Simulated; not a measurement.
Relaxed sheet of SbAs, cell area A = 12.661 Å²:

```
Sb As
1.0
     3.82360    0.00000    0.00000
    -1.91180    3.31133    0.00000
     0.00000    0.00000   28.83262
Sb As
1 1
Direct
  0.33333 0.66667 0.47365
  0.66667 0.33333 0.52635
```

Computed with an electronic-structure code, DFT PBE+D3(BJ), scalar-relativistic, plane waves, PAW. Settings: cutoff 420 eV, Γ-centred mesh 9×9×1 on the computed 2-atom cell, Gaussian smearing of 0.02 eV; no spin polarisation. The sheet is isolated along c (Coulomb cut-off).

Under biaxial strain, atoms relaxed, stress positive in compression; ΔE is the free energy at this smearing, of which the stress is the derivative:

| strain (%) | σxx (N/m) | σyy (N/m) | ΔE (meV/cell) | thickness (Å) |
| --- | --- | --- | --- | --- |
| -2 | 1.128 | 1.128 | 16.94 | 1.544 |
| +2 | -0.952 | -0.952 | 15.63 | 1.496 |

(1) Which in-plane elastic constants follow from the stresses?

(2) Do the energies agree?

(3) The unstrained thickness between the outer atoms is 1.520 Å. How does it respond?

(4) The gap on the k mesh is 1.179 eV at −2 %, 1.405 eV unstrained and 1.590 eV at +2 %. What is its slope?

## Answers

(1) With εxx = εyy = ε the tension along x is (C11 + C12)ε. The central difference gives C11 + C12 = (1.128 − (-0.952))/0.04 = 52.0 N/m and C22 + C12 = 52.0 N/m. The layer modulus for a change of area, (C11 + C22 + 2C12)/4, is 26.0 N/m.

(2) The second difference [ΔE(−ε) + ΔE(+ε)]/(A·ε²) = (16.94 + 15.63) meV/(12.661 Å² × 0.0004) × 16.02 N/m per eV/Å² = 103.0 N/m should equal C11 + C22 + 2C12 = 104.0 N/m; they differ by 0.9 %, so the two routes agree. The stress in compression and in tension differ in size because of the third-order constants.

(3) d ln t/dε = (1.496 − 1.544)/(1.520 × 0.04) = -0.79: the sheet thins as it is stretched, as its bonds turn towards the plane.

(4) On the stretched side 93 meV a percent, on the compressed side 113 meV a percent.

Wall-clock times with 2 atoms in the input, where recorded: PBE+D3(BJ) cell relaxation (2 runs), 28 to 33 s each on 1 to 2 threads; PBE+D3(BJ) relaxation (5 runs), 33 to 49 s each on one thread. They ran on Intel Xeon 6975P-C (Granite Rapids) or Intel Xeon Platinum 8488C (Sapphire Rapids), where recorded. Launch command of the longest: `dft run input.yaml --threads 1 --pin off --max-ram 3072MiB --backend cpu --events-out ev --progress --plain --runs-dir out`. Each time covers all that its run computed. Some hosts were shared, and the program was a development build.
